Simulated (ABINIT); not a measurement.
The system is TiMo.

```
Mo Ti
1.0
     1.59357   -2.36042    0.00000
     1.59357    2.36042    0.00000
     0.00000    0.00000    4.25072
Mo Ti
1 1
Cartesian
  0.0000 0.0000 0.0000
  1.5936 0.0000 2.1254
```

The cell comes from a database or a generator and needn't be the stable form of this composition.

* Program: ABINIT 10.8.3 (patched build)
* Task: relaxation of cell and atoms
* Functional: PBE
* Potentials or basis: JTH PAW PBE v2.0
* Cutoff: 408 eV
* k mesh: 8 × 8 × 4
* Occupations: fermi-dirac, width 0.05 eV
* Spin: no spin polarisation

At the start: pressure -0.2 GPa; volume 15.99 Å³/atom.

Where does the relaxation end?

Over 8 steps the energy falls by 3.9 meV/atom and the volume is 15.97 Å³/atom (-0.1 %); space group Cmmm (No. 65, to 0.05 Å).

The path:
| step | energy change (eV) | largest force (eV/Å) | pressure (GPa) | volume (Å³) |
| --- | --- | --- | --- | --- |
| 1 | 0.0000 | 0.0000 | -0.18 | 31.98 |
| 2 | -0.0014 | 0.0000 | -0.10 | 31.96 |
| 3 | -0.0075 | 0.0000 | 0.39 | 31.86 |
| 4 | -0.0078 | 0.0000 | 0.28 | 31.88 |
| 5 | -0.0079 | 0.0000 | 0.12 | 31.91 |
| 6 | -0.0079 | 0.0000 | 0.00 | 31.93 |
| 7 | -0.0079 | 0.0000 | 0.00 | 31.93 |
| 8 | -0.0079 | 0.0000 | 0.00 | 31.93 |

Final structure:
```cif
data_structure
_symmetry_space_group_name_H-M 'P 1'
_symmetry_Int_Tables_number 1
_cell_length_a 2.8142
_cell_length_b 2.8142
_cell_length_c 4.3521
_cell_angle_alpha 90.000
_cell_angle_beta 90.000
_cell_angle_gamma 112.110
_cell_volume 31.93
loop_
_atom_site_label
_atom_site_type_symbol
_atom_site_fract_x
_atom_site_fract_y
_atom_site_fract_z
_atom_site_occupancy
Mo1 Mo 0.00000 0.00000 0.00000 1
Ti1 Ti 0.50000 0.50000 0.50000 1
```

Caveat: the k mesh is coarse (spacing up to 0.37 Å⁻¹), so the values aren't converged.

Run time: the PBE cell relaxation behind this (2 atoms in its input) took 2.4 min of wall time on one thread of Intel Xeon Platinum 8581C (Emerald Rapids). Command: `abinit run.abi > log 2>&1`. The host was shared with other jobs.
